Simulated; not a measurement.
A run on ScAl that went wrong

Someone meant to compute ScAl with r2SCAN, plane waves and PAW and wrote this input.

```yaml
crystal:
  lattice:
    - [3.37034897, 0.0, 0.0]
    - [0.0, 3.37034897, 0.0]
    - [0.0, 0.0, 3.37034897]
  atoms:
    - { symbol: Sc, position: [0.5, 0.5, 0.5] }
    - { symbol: Al, position: [0.0, 0.0, 0.0] }
basis:
  ecutwfc: 500
kpoints:
  mp_grid: { grid: [12, 12, 12] }
hamiltonian:
  xc: r2scan
scf:
  occupations: { method: gaussian, width: 0.1 }
  n_extra_bands: 0
output:
  forces: true
  stress: true
  eigenvalues: true
```

Command:

```bash
dft run input.yaml --threads 1 --pin off --max-ram 2560MiB --backend cpu --events-out ev --progress --plain --runs-dir out
```

The program printed:

```text
Error: inconsistent input (scf.n_extra_bands, scf.occupations.method): n_bands = 7 leaves no empty band above the 7 bands per channel that the deck's 14 electrons occupy, and the occupations search for the Fermi level (a smearing at a finite width, or tetrahedra): a level found among occupied bands alone can fill a metal as an insulator …
```

Question: What is the cause?
A. An SCF threshold too tight for the iterations allowed
B. No empty bands beside a smearing
C. Spin-orbit coupling without non-collinear spin
D. A total moment locked at a wrong value
E. An atom listed twice

Answer: B. A smearing spreads electrons over states above the Fermi level, and these must be among the bands solved. The cure is more bands.

Fix:

```diff
 scf:
-  n_extra_bands: 0
```

Result of the mended run: a pressure of -0.05 GPa, no gap.

The mended run took 14 s on 1 thread of Intel(R) Xeon(R) Processor @ 2.50GHz (Skylake/Cascade Lake), on a shared host, peak memory 0.43 GiB.